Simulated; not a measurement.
## BAs: clamped-ion strain scan

Theory: DFT PBE, scalar-relativistic, plane waves, PAW. Cutoff 420 eV, Γ-centred 10×10×10 k-points, Gaussian smearing of 0.05 eV. No spin polarisation. Energies are free energies at this smearing, counted from the undisturbed cell; pressure is positive in compression.

The starting cell (as given, not relaxed at this level; it stands at 2.8 GPa):

```
B As
1.0
     0.00000    2.38850    2.38850
     2.38850    0.00000    2.38850
     2.38850    2.38850    0.00000
B As
1 1
Direct
  0.00000 0.00000 0.00000
  0.75000 0.75000 0.75000
```

The cell is strained by ε times the Voigt pattern (1, -1, 0, 0, 0, 0) (xx, yy, zz, yz, xz, xy; engineering shear) with fractional coordinates fixed.

```csv
ε,ΔE (meV/atom),"stress summed along the pattern (GPa, tension positive)",pressure (GPa),gap on the mesh (eV)
-0.0200,7.1,-8.28,2.8,0.74
-0.0100,1.8,-4.14,2.8,0.96
0.0000,0.0,0.00,2.8,1.18
0.0025,0.1,1.04,2.8,1.13
0.0050,0.5,2.07,2.8,1.07
0.0075,?,3.11,2.8,1.01
0.0125,?,?,2.8,0.90
0.0150,4.0,6.21,2.8,0.85
0.0175,5.5,7.25,2.8,0.79
```

By symmetry 0.0200 repeats -0.0200, -0.0150 repeats 0.0150, 0.0100 repeats -0.0100, -0.0050 repeats 0.0050 in energy; the slope of the energy along the path changes sign there.

**Question.** Give the withheld values.

**Answer.** ΔE (meV/atom) at ε = 0.0075: 1.0; ΔE (meV/atom) at ε = 0.0125: 2.8; stress summed along the pattern (GPa, tension positive) at ε = 0.0125: 5.18.

Run times: 9 of the runs behind this (PBE single point; inputs of 2 atoms) took 3.2 to 12 s of wall time each (median 10 s), on one thread of AMD EPYC (Zen 3). Launch command: `dft run input.yaml --threads 1 --pin off --max-ram 2560MiB --backend cpu --events-out ev --progress --plain --runs-dir out`. The hosts were shared, and the program was a development build.
